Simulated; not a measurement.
Runs of the program on Fe. Symmetry: Im-3m, No. 229, cubic system. The conventional cell has a = 2.886 Å, b = 2.886 Å, c = 2.886 Å, α = 90.00°, β = 90.00°, γ = 90.00°. Fe (site symmetry m-3m) has 8 Fe at 2.50 Å as nearest neighbours.

```tsv
task	level	cell	cutoff (eV)	basis error allowed	gap on the mesh (eV)	pressure (GPa)	moment (μB)
single point	PBEsol	as given	303	0.001 eV/atom	none	-18.1	(b)
single point	PBEsol	cell strained at random at fixed volume	309	0.001 eV/atom	none	-17.9	2.26
band structure	r2SCAN	as given	303	0.001 eV/atom	-	(a)	2.65
band structure	LDA	as given	303	0.001 eV/atom	-	-26.1	2.20
```

Alike in all rows: potentials or basis all-electron LAPW, scalar-relativistic; spin collinear, ferromagnetic start; k mesh 13 × 13 × 13; smearing fermi-dirac 0.05 eV.

Task: Fill in the values left out.

Result: (a) -4.0; (b) 2.25.

Caveats: so large a pressure means that the cell lies far from this level's equilibrium, or that cutoff or potentials fall short (some runs).

A gap of «none» marks a metal or a gap under the smearing width.

Runs at the PBE level aren't shown here.

Wall-clock times: LDA band structure, 7.5 s on 2 threads of Arm Neoverse V2; r2SCAN band structure, 14 s on 2 threads of Arm Neoverse V2; PBEsol single point (2 runs), 8.6 to 94 s each on 2 threads of Arm Neoverse V1. This isn't a like-for-like benchmark. The hosts were shared, and the program was a development build.
